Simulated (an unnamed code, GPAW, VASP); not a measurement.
## One calculation of SiC, 3 ways

```
Si C
1.0
     0.00000    2.17900    2.17900
     2.17900    0.00000    2.17900
     2.17900    2.17900    0.00000
Si C
1 1
Cartesian
  0.0000 0.0000 0.0000
  3.2685 3.2685 3.2685
```

Alike in all runs: task single point; functional PBE; k mesh 10 × 10 × 10; occupations gaussian, width 0.019 eV; no spin polarisation; no spin-orbit coupling. Pressure is positive in compression and, in plane waves, holds the error of the finite cutoff.

| program and potentials | plane-wave cutoff (eV) | notes | band gap (eV) | pressure (GPa) |
| --- | --- | --- | --- | --- |
| unnamed code, all-electron LAPW, scalar-relativistic | - | - | 1.36 | 3.28 |
| VASP, PBE PAW files C, Si, 520 eV | 520 | - | 1.36 | 3.21 |
| GPAW, GPAW PAW data sets (gpaw-data 1.2.1) | 800 | - | 1.35 | 4.51 |

The band gap spans 1.35 (GPAW, GPAW PAW data sets (gpaw-data 1.2.1)) to 1.36 eV (unnamed code, all-electron LAPW, scalar-relativistic), with all-electron results at 1.36. The pressure spans 3.21 (VASP, PBE PAW files C, Si, 520 eV) to 4.51 GPa (GPAW, GPAW PAW data sets (gpaw-data 1.2.1)), with all-electron results at 3.28. The gap is indirect and read on the mesh alone.

The functional is the same throughout but for its coding, so the spread measures potentials, basis and numerics; runs on potential files found faulty are left out.

All three calculations describe zincblende SiC as an indirect-gap semiconductor, and their gaps are practically identical. The valence-band top is mainly C 2p, as expected from carbon's higher electronegativity, while the conduction-band minimum has antibonding Si–C character. The gap of about 1.36 eV is nevertheless well below the measured one. Since the all-electron result shares this shortfall, it stems not from the potentials but from the semilocal functional, whose Kohn–Sham gap lacks the derivative discontinuity.

The positive pressures show that the crystal would expand from this cell, which lies close to the experimental lattice constant. This fits the known tendency of PBE to underbind covalent solids slightly. The pressure separates the methods more clearly than the gap does: VASP stays near the all-electron value, whereas GPAW gives 4.51 GPa, probably because a volume derivative of the total energy is more sensitive to the details of the PAW data sets than a difference between valence and conduction levels. A single volume fixes neither the equilibrium lattice constant nor the bulk modulus.

How long it took:

- unnamed code: 7.8 s of wall time on 1 thread of an Arm Neoverse V1, started by `dft run input.yaml --threads 1 --pin off --max-ram 3072MiB --backend cpu --events-out ev --progress --plain --runs-dir out`.
- VASP: 1 core of an Intel Xeon Platinum 8488C (Sapphire Rapids), started by `mpirun -np 1 vasp_std > vasp.out`.
- GPAW: 1 thread of an Intel Xeon Platinum 8488C (Sapphire Rapids), started by `OMP_NUM_THREADS=1 python run.py`.

Each time is that of a single run on a shared host, so it is rough. A time includes anything else that the run computed. The unnamed code was a development build.
